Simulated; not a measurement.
**CoO: the effect of fixed moment**

CoO:

```xyz
2
Lattice="0.0000 2.1315 2.1315 2.1315 0.0000 2.1315 2.1315 2.1315 0.0000" Properties=species:S:1:pos:R:3 pbc="T T T"
Co    0.0000    0.0000    0.0000
O     2.1315    2.1315    2.1315
```

Alike in all runs:

| Item | Value |
| --- | --- |
| Program | unnamed code |
| Task | single point |
| Functional | PBE |
| Potentials or basis | built-in PAW |
| Cutoff | 420 eV (not typed: the program's choice for these potentials) |
| k mesh | 9 × 9 × 9 |
| Occupations | fermi-dirac, width 0.05 eV |

| fixed moment | spin | starting moments | energy over the lowest run (meV/atom) | pressure (GPa) |
| --- | --- | --- | --- | --- |
| 0 | collinear spin, program default start | - | 247.7 | -19.6 |
| 0.5 | collinear spin, ferromagnetic start | [0.5, 0.0] μB | 220.4 | -18.2 |
| 1 | collinear spin, ferromagnetic start | [1.0, 0.0] μB | 157.9 | -15.4 |
| 1.5 | collinear spin, ferromagnetic start | [1.5, 0.0] μB | 106.9 | -12.5 |
| 2 | collinear spin, ferromagnetic start | [2.0, 0.0] μB | 52.8 | -9.3 |
| 2.5 | collinear spin, ferromagnetic start | [2.5, 0.0] μB | 18.6 | -5.5 |
| 3 | collinear spin, ferromagnetic start | [3.0, 0.0] μB | 0.0 | -1.2 |
| 4 | collinear spin, ferromagnetic start | [4.0, 0.0] μB | ? | ? |

What does the run with fixed moment 4 give?

Energy over the lowest run 1271.6 meV/atom; pressure 22.2 GPa.

Worked out: A parabola through the other rows of the energy over the lowest run, of slope -46.8 meV/atom per unit of fixed moment there, extrapolates to -63.9 meV/atom, against the run's 1271.6. A parabola through the other rows of the pressure, of slope 11 GPa per unit of fixed moment there, extrapolates to 8.8 GPa, against the run's 22.2.

Caveats: the total moment is fixed, so each spin has its own Fermi level; the thresholds are loose for stress; a cell with one magnetic atom can't hold antiferromagnetic order, which such compounds often take (some runs).

Cost: 8 timed runs behind this (PBE single point; inputs of 2 atoms) took 0.37 to 0.53 s of wall time each (median 0.43 s), on 2 threads of AMD EPYC 9R45 (Zen 5). Launch command: `dft run input.yaml --threads 2 --pin off --max-ram 5632MiB --backend cpu --events-out ev --progress --plain --runs-dir out`. The hosts were shared with other jobs. The program was a development build.
